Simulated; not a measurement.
# TlF (Fmmm): reference runs

Reference runs on TlF: the cell as given and a disturbed copy.

All numbers are computed with an electronic-structure code; they aren't measurements. Logs are shortened: lines on timing, memory, paths and dates and some standing lists are left out, and cuts for length are marked.

## 1. The structure

Symmetry: Fmmm, No. 69, orthorhombic system. Conventional cell: a = 5.180 Å, b = 5.495 Å, c = 6.080 Å, α = 90.00°, β = 90.00°, γ = 90.00°. Around Tl (site symmetry mmm) lie 4 F at 2.59 to 2.75 Å. F (site symmetry mmm) is surrounded by 4 Tl at 2.59 to 2.75 Å.

## 2. Single point, PBE

Contents of input.yaml:

```yaml
crystal:
  lattice:
    - [0.0, 2.7475, 3.04]
    - [2.59, 0.0, 3.04]
    - [2.59, 2.7475, 0.0]
  atoms:
    - { symbol: Tl, position: [0.0, 0.0, 0.0] }
    - { symbol: F, position: [0.5, 0.5, 0.5] }
hamiltonian:
  xc: pbe
  pseudopotentials: { kind: paw }
kpoints:
  mp_grid: { grid: [8, 8, 8] }
scf:
  occupations: { method: fermi_dirac, width: 0.05 }
output:
  forces: true
  stress: true
  eigenvalues: true
```

Potentials or basis: built-in PAW.

Started as:

```bash
dft run input.yaml --threads 2 --pin off --max-ram 5120MiB --backend cpu --events-out ev --progress --plain --runs-dir out
```

Output:

```text
Warning: RAYON_NUM_THREADS=2 ignored (pool sized by the plan → 2); use --threads N
Engine: dft, aarch64-unknown-linux-gnu
Pseudopotentials: kind: paw
Pseudopotential: Tl, paw, valence charge 13, recommended cutoff 420 eV (normal), Tl.paw
Pseudopotential: F, paw, valence charge 7, recommended cutoff 420 eV (normal), F.paw
Functional definition: PBE
  parameter kappa = 0.804
  parameter beta = 0.06672455060314922
  exchange = pbe_x(kappa = kappa, mu = beta*pi^2/3)
  correlation = pbe_c(beta = beta)
Crystal: 2 atoms, lattice volume = 43.265 Å³
Basis set: ecut = 420 eV, 831 PW (Γ), exchange–correlation on 60×54×54 points (8 copies of the dense FFT grid, shifted against one another)
Bands: 14, of which v1, the nominal top of the filled ones, is band 10 counted from 1 (9 counted from 0)
Symmetry: 8 space group operations
Space group: Fmmm (ITA 69), of the structure as read, at distance tolerance 3.5e-5 Å
k-points: 95 of 512
Non-local potential: Tl, projectors of the file, l = 0: 2, l = 1: 2, l = 2: 2, l = 3: 1
Non-local potential: F, projectors of the file, l = 0: 2, l = 1: 2, l = 2: 1
PAW form: soft (Blöchl's): semilocal exchange-correlation on the pseudo side does not see the compensation charge
PAW one-centre angular grid: Tl, 590 points (default); XC on 64 Gauss nodes
PAW one-centre angular grid: F, 110 points (default); XC on 64 Gauss nodes
Initial density: superposition of atomic densities (neutral atoms: chi_scale 0, normalization atom), corrected by the library's trained network
Initial wavefunctions: pseudopotential atomic-orbital guess
Functional: x = pbe(κ = 0.804, μ = 0.2195149727645171), c = pbe(β = 0.06672455060314922)
SCF iter   1: F=—  HF=-12253.038133 eV  |F-HF|=—  |Δ(HF+E_count)|=         —  Δρ=1.72e-3  dr2=2.51e-4  ethr=1.77e-3  ⟨swp⟩=6.0  Hψ=7384  notcnv=0
preconditioner: auto → none  [insulator: Δε(μ)=1.930 eV  Ē_g=15.388 eV  σ=0.050 eV  W_gap=1.00  n_scr=12 (ndim 8)  ℏωp=25.2 eV  f_vac=0.039  D(μ)=0.00/eV (n_scr^D=0)  ε∞_Penn≈3.7]
SCF iter   2: F=—  HF=-12253.037301 eV  |F-HF|=—  |Δ(HF+E_count)|=   8.31e-4  Δρ=8.11e-4  dr2=5.17e-5  ethr=1.26e-6  ⟨swp⟩=2.0  Hψ=2854  notcnv=0
SCF iter   3: F=—  HF=-12253.037358 eV  |F-HF|=—  |Δ(HF+E_count)|=   5.66e-5  Δρ=2.13e-4  dr2=1.42e-5  ethr=2.59e-7  ⟨swp⟩=2.0  Hψ=2272  notcnv=0
SCF iter   4: F=—  HF=-12253.037356 eV  |F-HF|=—  |Δ(HF+E_count)|=   1.94e-6  Δρ=1.04e-4  dr2=3.11e-6  ethr=7.12e-8  ⟨swp⟩=2.0  Hψ=2277  notcnv=0
SCF iter   5: F=—  HF=-12253.037356 eV  |F-HF|=—  |Δ(HF+E_count)|=   5.03e-7  Δρ=2.26e-5  dr2=1.21e-7  ethr=1.56e-8  ⟨swp⟩=2.1  Hψ=1697  notcnv=0
SCF iter   6: F=-12253.037356 eV  HF=-12253.037356 eV  |F-HF|=3.20e-9  |Δ(HF+E_count)|=   9.06e-8  Δρ=5.05e-6  dr2=6.30e-9  ethr=5.00e-10  ⟨swp⟩=5.0  Hψ=5137  notcnv=0
SCF 1 converged in 6 iterations: F = -12253.037356 eV  dr2 = 6.30e-9
SCF converged after 6 iterations
Free energy (F): -12253.037356 eV
Harris-Foulkes:  -12253.037356 eV  (|F-HF|=3.20e-9)
Internal energy: -12253.037356 eV  (E = F + TS)
E sigma→0 (E₀):  -12253.037356 eV
Fermi energy:    6.667501 eV
--- Per-component energies (eV) ---
  E_band       = -47.342234
  E_kinetic    = 538.500901
  E_local      = -1544.499643  (includes V_loc(G=0)·N_el)
  E_nonlocal   = 391.511707
  E_hartree    = 573.614366
  E_xc         = -311.542601
  E_vxc        = -245.237467  (∫ρ·V_xc dr)
  E_paw        = -10362.142933  (= ΣΔE_a)
  E_vpaw       = -334.851807  (= ΣTr[D̂ρ^β])
  E_aug_tail   = 0.002081  (compensation charges beyond the density's cutoff)
  E_ewald      = -1538.481234
  E_smearing   = -0.000000  (= −TS)
  E_closure    = 0.000000  (closes the sum)
  Σ components = -12253.037356   (vs F -12253.037356, Δ=0.00e0)
--- Forces (eV/Å), atoms counted from 1 ---
  atom   1  Tl     0.00000000     0.00000000     0.00000000
  atom   2  F      0.00000000    -0.00000000     0.00000000
  max |Σ_I F_I| component: 4.26e-29 eV/Å
--- Stress (GPa, compression-positive) ---
        7.792467      -0.000000       0.000000
       -0.000000       3.516821       0.000000
        0.000000       0.000000       0.113749
  P = ⅓ Tr σ = 3.8077 GPa (38.077 kbar)
--- Band table (eV; the first three rows and the last of 95) ---
  k-point 0: bands = ["-15.6008", "-3.9480", "-3.8951", "-3.8937", "-3.8827", "-3.7012", "0.7125", "2.6990", "2.9125", "3.0923", "14.3466", "15.6296", "16.4660", "17.9673"]
  k-point 1: bands = ["-15.5891", "-3.9376", "-3.9054", "-3.8852", "-3.8727", "-3.7302", "0.5944", "2.8574", "3.0313", "3.2271", "13.2233", "14.5955", "15.7348", "17.2428"]
  k-point 2: bands = ["-15.5607", "-3.9574", "-3.9323", "-3.8698", "-3.8139", "-3.7870", "0.4339", "3.0447", "3.0959", "3.9583", "10.8775", "13.3773", "14.8432", "16.8161"]
  k-point 94: bands = ["-15.5513", "-4.0159", "-3.8378", "-3.7747", "-3.7201", "-3.6581", "1.9826", "2.4626", "2.7262", "2.7869", "8.7877", "13.3542", "13.7531", "15.3190"]
```

It took 1.2 s on 2 threads of Arm Neoverse V2, shared host; peak memory 0.34 GiB.

Results:

```
Free energy            : -12253.0374 eV
Pressure               : 3.8 GPa
Band gap on the k mesh : 1.93 eV, direct
```

Caveat: the pressure holds a Pulay correction of +0.3 GPa for the finite cutoff; spin-orbit coupling is left out, which as a rule narrows the gap of such compounds by several tenths of an eV.

## 3. Single point, PBE (atoms moved at random, drawn with an rms of 0.05 Å)

Changes to input.yaml since step 2:

```diff
@@ -6,4 +6,4 @@
   atoms:
-    - { symbol: Tl, position: [0.0, 0.0, 0.0] }
-    - { symbol: F, position: [0.5, 0.5, 0.5] }
+    - { symbol: Tl, position: [-0.006329, 0.009437, -0.018376] }
+    - { symbol: F, position: [0.488487, 0.502135, 0.499687] }
 hamiltonian:
@@ -19 +19,5 @@
   eigenvalues: true
+  write_density: true
+  write_potential: true
+  elf: true
+  volumetric_format: npy
```

Potentials or basis: built-in PAW.

Started as:

```bash
dft run input.yaml --threads 2 --pin off --max-ram 5120MiB --backend cpu --events-out ev --progress --plain --runs-dir out
```

Run time: 6.7 s. Hardware: 2 threads of Arm Neoverse V2, shared host; peak memory 0.45 GiB.

The run converged. Its results:

```
Free energy            : -12253.0368 eV
Pressure               : 3.8 GPa
Largest force          : 0.051 eV/Å
Band gap on the k mesh : 1.93 eV, direct
```

Forces on the atoms (eV/Å):
```
Tl   0.046  0.014  0.017
F   -0.046 -0.014 -0.017
```

Stress tensor (GPa, compression positive):
```
7.82 0.00 0.00
0.00 3.55 0.00
0.00 0.00 0.14
```

Levels at points of the mesh, in eV from the valence-band top:
| k point | band 6 | band 7 | band 8 | band 9 | band 10 | band 11 | band 12 | band 13 | band 14 |
| --- | --- | --- | --- | --- | --- | --- | --- | --- | --- |
| (0.00, 0.00, 0.00) | -9.40 | -4.99 | -3.00 | -2.79 | -2.61 | 8.65 | 9.93 | 10.76 | 12.27 |
| (0.00, 0.00, -0.50) | -9.41 | -5.31 | -2.56 | -2.43 | -0.01 | 1.93 | 6.55 | 8.18 | 11.06 |
| (0.00, -0.50, 0.00) | -9.41 | -5.32 | -2.56 | -2.43 | 0.00 | 1.94 | 6.56 | 8.19 | 11.06 |
| (0.00, -0.50, -0.50) | -9.33 | -3.97 | -3.35 | -2.94 | -2.29 | 4.58 | 6.14 | 6.60 | 8.33 |
| (-0.50, 0.00, 0.00) | -9.41 | -5.32 | -2.56 | -2.43 | 0.00 | 1.94 | 6.56 | 8.19 | 11.06 |
| (-0.50, 0.00, -0.50) | -9.32 | -3.88 | -3.47 | -2.82 | -2.47 | 3.97 | 6.52 | 7.37 | 8.88 |
| (-0.50, -0.50, 0.00) | -9.36 | -3.73 | -3.25 | -3.00 | -2.86 | 3.09 | 7.65 | 8.05 | 9.63 |
| (-0.50, -0.50, -0.50) | -9.41 | -5.32 | -2.56 | -2.43 | 0.00 | 1.94 | 6.56 | 8.19 | 11.06 |

Caveat: the pressure holds a Pulay correction of +0.3 GPa for the finite cutoff; spin-orbit coupling is left out, which as a rule narrows the gap of such compounds by several tenths of an eV. A k mesh can miss the band edges.
